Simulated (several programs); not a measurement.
**What each method gives for In₂Te₃ (Imm2)**

In₂Te₃ (Imm2) from a database of computed structures, relaxed with r2SCAN in the unnamed code, was computed with several methods. Space group Imm2 (No. 44), orthorhombic; conventional cell a = 4.420 Å, b = 13.323 Å, c = 6.348 Å, 37.38 Å³ an atom. In has 4 Te at 2.74–2.86 Å; Te has 3 In at 2.84–2.86 Å; Te has 2 In at 2.74 Å. (Simulation; spin polarisation is off.)

```xyz
5
Lattice="-2.2101 6.6616 3.1738 2.2101 -6.6616 3.1738 2.2101 6.6616 -3.1738" Properties=species:S:1:pos:R:3 pbc="T T T"
In    0.0000    2.1343    1.5214
In    2.2101    4.5273   -1.6523
Te    0.0000    8.6974    0.1628
Te    0.0000    0.0000    6.1539
Te    0.0000    4.6257    0.1628
```

Gaps and times are for a single point on this cell; volume and bulk modulus come from each method's own relaxation or energy curve at fixed shape, which is too stiff where a cell has free coordinates or axes. Times are rough, from shared hosts (AMD EPYC 7R13 Processor; Arm Neoverse V2; NVIDIA H100 80GB HBM3), and each method has its own mesh and cell size. A double dagger marks a value from a curve with shape and coordinates held. A star marks a curve whose lowest point is an end point. PM6 (MOPAC), PM7 (MOPAC), GFN2-xTB (tblite) treat a cluster of cells at its zone centre, which samples few k points: where these miss a band edge, the gap comes out too large for that reason alone. Gaps from k meshes are read at a limited set of points (mesh, symmetry points, PBE's band edges), so each method's own least gap may be somewhat smaller. xTB and the PM methods were fitted mostly to molecules, and can miss a solid's gap by electronvolts. Minimal bases can be far off for gaps. Times of the plane-wave rungs are withheld (a dash), since they come from other jobs, hosts and meshes; the meshes of hybrids and Hartree-Fock don't converge their gaps to the digits shown. GLLB-SC's gap includes the derivative discontinuity. d marks a direct gap, i an indirect one (no mark: not told apart), a dash a value that wasn't computed or didn't pass its checks.

```
                          method              kind  gap (eV)  own volume (Å³/atom)  bulk modulus (GPa)  atoms computed  processor time
                          PBEsol         semilocal         –                 35.04                   –               5               –
                     PM7 (MOPAC)    semi-empirical      6.46                     –                   –         cluster               –
                     PM6 (MOPAC)    semi-empirical      4.32                     –                   –         cluster               –
               GFN2-xTB (tblite)     tight binding      1.70                37.91‡                 43‡         cluster               –
light PBE (260 eV, its own mesh)  light plane-wave    0.17 i                     –                   –               5           9.2 s
                  PBE/SZV (CP2K)       small basis    0.06 i               41.75*‡                   –               5               –
                 PBE/DZVP (CP2K)       small basis    0.09 i                38.94‡                 34‡               5               –
                         PBE+SOC         semilocal    0.20 d                     –                   –               5               –
                             PBE         semilocal    0.19 i                 38.26                 34‡               5               –
                             LDA         semilocal      0.01                 33.74                   –               5               –
                  GLLB-SC (GPAW)   model potential      0.83                     –                   –               5               –
                          r2SCAN         semilocal    0.56 i                 37.38                 40‡               5               –
                           HSE06            hybrid    0.92 i                     –                   –               5               –
                            PBE0            hybrid    1.54 i                     –                   –               5               –
```

Against HSE06 (0.92 eV) the nearest gap at the points sampled is that of GLLB-SC (GPAW) (-0.09 eV) and the farthest that of PM7 (MOPAC) (+5.54 eV). HSE06 is only a yardstick of convenience, and nearness to it can be luck.

Volumes against r2SCAN's: PBEsol -6.3 %, PBE +2.3 %, LDA -9.7 %.

Runs without a result: GFN1-xTB (tblite) (single point).

Only the rows marked +SOC include spin-orbit coupling.
